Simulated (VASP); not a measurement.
HgS, 6 atoms in the cell. It takes space group P3_221 (No. 154, trigonal). The conventional cell has a = 4.185 Å, b = 4.185 Å, c = 9.559 Å, α = 90.00°, β = 90.00°, γ = 120.00°. Hg (site symmetry 2) has 2 S at 2.42 Å as nearest neighbours. S (site symmetry 2) has 2 Hg at 2.42 Å as nearest neighbours. Measurements of this composition are mostly on another form, of space group No. 152.

* Program: VASP 6.6.1
* Task: relaxation of cell and atoms
* Functional: rev-vdW-DF2
* Potentials or basis: VASP PAW PBE potentials, release 64 (Hg, S)
* Cutoff: 600 eV
* k mesh: 9 × 9 × 3
* Occupations: gaussian, width 0.03 eV
* Spin: no spin polarisation
* Further INCAR settings: ALGO = Normal; EDIFF = 1e-07; IBRION = 2; EDIFFG = -0.005; NSW = 90; ISIF = 3

Potentials or basis: VASP PAW PBE potentials, release 64 (Hg, S).

Launch:

```console
$ cat potpaw_PBE.64/Hg/POTCAR potpaw_PBE.64/S/POTCAR > POTCAR
$ mpirun -np 2 vasp_std > vasp.out
```

Hardware: 2 MPI ranks on AMD EPYC 9R45 (Zen 5), on a shared host.

Question: How long does it take, and how much memory?

Answer: It took 3.4 min on 2 MPI ranks on AMD EPYC 9R45 (Zen 5), with other jobs on the host, peak memory 0.87 GiB a rank. Counts: scf iterations 21, k points 31, ion steps 2.
